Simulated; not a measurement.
CsCl, DFT, LDA, all-electron LAPW, scalar-relativistic, run on 1 thread of Arm Neoverse V1 on a shared host.

The cell is COD entry 9008620, as deposited and not checked against the literature; nothing was relaxed. The listed cell was then made from it by scaling, straining or moving an atom.

Command: `dft run input.yaml --threads 1 --pin off --max-ram 3072MiB --backend cpu --events-out ev --progress --plain --runs-dir out`

```yaml
crystal:
  lattice:
    - [0.0, 3.5332457106, 3.5332457106]
    - [3.5332457106, 0.0, 3.5332457106]
    - [3.5332457106, 3.5332457106, 0.0]
  atoms:
    - { symbol: Cs, position: [0.0, 0.0, 0.0] }
    - { symbol: Cl, position: [0.5, 0.5, 0.5] }
kpoints:
  mp_grid: { grid: [6, 6, 6] }
  band_path:
    path:
      - [0.0, 0.0, 0.0]
      - [0.5, 0.0, 0.5]
      - [0.625, 0.25, 0.625]
      - [0.375, 0.375, 0.75]
      - [0.0, 0.0, 0.0]
      - [0.5, 0.5, 0.5]
      - [0.5, 0.25, 0.75]
      - [0.5, 0.0, 0.5]
    npoints: 5
scf:
  occupations: { method: fermi_dirac, width: 0.02 }
hamiltonian:
  xc: lda
  pseudopotentials: { kind: all_electron, lapw: { basis_error: 0.0005 } }
output:
  forces: true
  stress: true
  eigenvalues: true
```

Q: How large is the problem that the program sets up?

A: 16 irreducible k-points, 283 plane waves at Γ, 24 bands.

Q: About how long does it take, and how much memory does it use?

A: 6.6 s of wall time for 7 SCF iterations, with a peak of 0.24 GiB. Times on shared machines scatter by tens of per cent.
